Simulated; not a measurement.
# Ti2Ag: projected density of states with revPBE

Ti2Ag, a slab with vacuum:

```
Ti Ag
1.0
     2.94533    0.00000    0.00000
     0.00000    2.94533    0.00000
     0.00000    0.00000   24.96781
Ti Ag
4 2
Cartesian
  0.0000 0.0000 7.5000
  0.0000 0.0000 11.5559
  1.4727 1.4727 13.4120
  1.4727 1.4727 17.4678
  1.4727 1.4727 9.5279
  0.0000 0.0000 15.4399
```

The cell isn't the ideal one: the (0 0 1) slab of Ti2Ag, cut from the database cell, not relaxed.

| Item | Value |
| --- | --- |
| Program | unnamed code |
| Task | projected density of states |
| Functional | revPBE |
| Potentials or basis | built-in PAW |
| Cutoff | 420 eV (not typed: the program's choice for these potentials) |
| k mesh | 9 × 9 × 1 |
| Occupations | fermi-dirac, width 0.05 eV |
| Spin | no spin polarisation |
| Boundary along the surface normal | dipole_correction |
| Miller | [0, 0, 1] |
| Bulk formula | Ti2Ag |

| Quantity | Value |
| --- | --- |
| Largest force | 0.124 eV/Å |
| Band gap on the k mesh | none (metal or under the smearing width) |
| Density of states at the Fermi level | 7.74 states/eV per cell |
| Work function of the upper face | 3.76 eV |
| Work function of the lower face | 3.76 eV |
| Dipole across the slab | 0.000 e·Å |

Forces in eV/Å, atoms in the order of the input:
```
Ti   0.000  0.000 -0.056
Ag   0.000  0.000 -0.124
Ti   0.000  0.000 -0.008
Ti   0.000  0.000  0.008
Ag   0.000  0.000  0.124
Ti   0.000  0.000  0.056
```

Levels at points of the mesh, in eV from the Fermi level:
```
           k point  band 40  band 41  band 42  band 43  band 44  band 45  band 46  band 47
(0.00, 0.00, 0.00)    -1.34    -1.19    -0.68    -0.67     0.07     0.07     0.34     1.10
```

States per cell in windows of 0.5 eV (zero at the Fermi level; states under -8 eV left out):
| from (eV) | total | Ti 3d | Ag 4d | Ti 4s | Ag 5s | Ti 3s | Ti 3p |
| --- | --- | --- | --- | --- | --- | --- | --- |
| -8.0 | 0.00 | 0.00 | 0.00 | 0.00 | 0.00 | 0.00 | 0.00 |
| -7.5 | 0.00 | 0.00 | 0.00 | 0.00 | 0.00 | 0.00 | 0.00 |
| -7.0 | 0.08 | 0.00 | 0.01 | 0.03 | 0.04 | 0.01 | 0.00 |
| -6.5 | 0.46 | 0.01 | 0.14 | 0.10 | 0.18 | 0.02 | 0.00 |
| -6.0 | 3.94 | 0.13 | 3.31 | 0.19 | 0.26 | 0.02 | 0.01 |
| -5.5 | 5.98 | 0.23 | 5.18 | 0.31 | 0.20 | 0.02 | 0.01 |
| -5.0 | 7.35 | 0.34 | 6.44 | 0.23 | 0.26 | 0.01 | 0.01 |
| -4.5 | 3.07 | 0.09 | 2.77 | 0.09 | 0.10 | 0.01 | 0.00 |
| -4.0 | 0.99 | 0.06 | 0.61 | 0.17 | 0.13 | 0.01 | 0.00 |
| -3.5 | 0.78 | 0.11 | 0.22 | 0.29 | 0.12 | 0.01 | 0.01 |
| -3.0 | 0.87 | 0.20 | 0.11 | 0.39 | 0.12 | 0.01 | 0.01 |
| -2.5 | 0.98 | 0.32 | 0.09 | 0.41 | 0.10 | 0.00 | 0.01 |
| -2.0 | 1.62 | 0.94 | 0.10 | 0.40 | 0.10 | 0.00 | 0.01 |
| -1.5 | 3.17 | 2.15 | 0.21 | 0.42 | 0.26 | 0.00 | 0.01 |
| -1.0 | 4.24 | 3.26 | 0.14 | 0.41 | 0.14 | 0.00 | 0.02 |
| -0.5 | 4.05 | 3.46 | 0.09 | 0.16 | 0.05 | 0.00 | 0.01 |
| 0.0 | 4.41 | 3.58 | 0.09 | 0.18 | 0.08 | 0.01 | 0.01 |
| 0.5 | 4.30 | 3.87 | 0.08 | 0.13 | 0.03 | 0.00 | 0.00 |
| 1.0 | 6.47 | 5.84 | 0.11 | 0.19 | 0.09 | 0.01 | 0.01 |
| 1.5 | 5.88 | 5.18 | 0.08 | 0.23 | 0.08 | 0.01 | 0.00 |
| 2.0 | 4.01 | 3.32 | 0.06 | 0.21 | 0.06 | 0.01 | 0.00 |
| 2.5 | 2.45 | 1.89 | 0.03 | 0.14 | 0.08 | 0.01 | 0.00 |
| 3.0 | 1.59 | 1.20 | 0.01 | 0.12 | 0.05 | 0.01 | 0.00 |
| 3.5 | 0.72 | 0.40 | 0.00 | 0.11 | 0.02 | 0.01 | 0.00 |
| 4.0 | 0.53 | 0.18 | 0.00 | 0.08 | 0.02 | 0.01 | 0.00 |
| 4.5 | 0.05 | 0.01 | 0.00 | 0.01 | 0.00 | 0.00 | 0.00 |
| 5.0 | 0.00 | 0.00 | 0.00 | 0.00 | 0.00 | 0.00 | 0.00 |
| 5.5 | 0.00 | 0.00 | 0.00 | 0.00 | 0.00 | 0.00 | 0.00 |
| 6.0 | 0.00 | 0.00 | 0.00 | 0.00 | 0.00 | 0.00 | 0.00 |
| 6.5 | 0.00 | 0.00 | 0.00 | 0.00 | 0.00 | 0.00 | 0.00 |
| 7.0 | 0.00 | 0.00 | 0.00 | 0.00 | 0.00 | 0.00 | 0.00 |
| 7.5 | 0.00 | 0.00 | 0.00 | 0.00 | 0.00 | 0.00 | 0.00 |

Wall time 17 s on 4 threads of Arm Neoverse V2, on a shared host, peak memory 0.73 GiB.

Caveat: the PAW data sets come from PBE, with cores solved anew for the run's functional, which leaves a small shift of forces and pressure; the density of states is complete only up to the lowest level of the last band computed.
